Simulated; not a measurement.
BeSe:

```
Se Be
1.0
     0.00000    2.53500    2.53500
     2.53500    0.00000    2.53500
     2.53500    2.53500    0.00000
Se Be
1 1
Direct
  0.75000 0.75000 0.75000
  0.00000 0.00000 0.00000
```

Program: an electronic-structure code. Alike in all runs: task band structure; potentials or basis built-in PAW; no spin polarisation; cell as given; k mesh 9 × 9 × 9; smearing fermi-dirac 0.05 eV.

Problem. Order these runs on this cell by their pressure, lowest first.
A. level PBEsol; cutoff (eV) 420
B. level LDA; cutoff (eV) 420
C. level r2SCAN; cutoff (eV) 500

Solution. B (0.6 GPa), A (2.9 GPa), C (4.8 GPa).

Caveats: the PAW data sets come from PBE, with cores solved anew for the run's functional, which leaves a small shift of forces and pressure.

Runs at the PBE level aren't shown here.

Timing: 3 timed runs behind this (inputs of 2 atoms) took 2.9 to 4.9 s of wall time each, on 1 to 2 threads of Arm Neoverse V1 or Intel Xeon at 2.3 GHz. The hosts were shared, and the program was a development build.
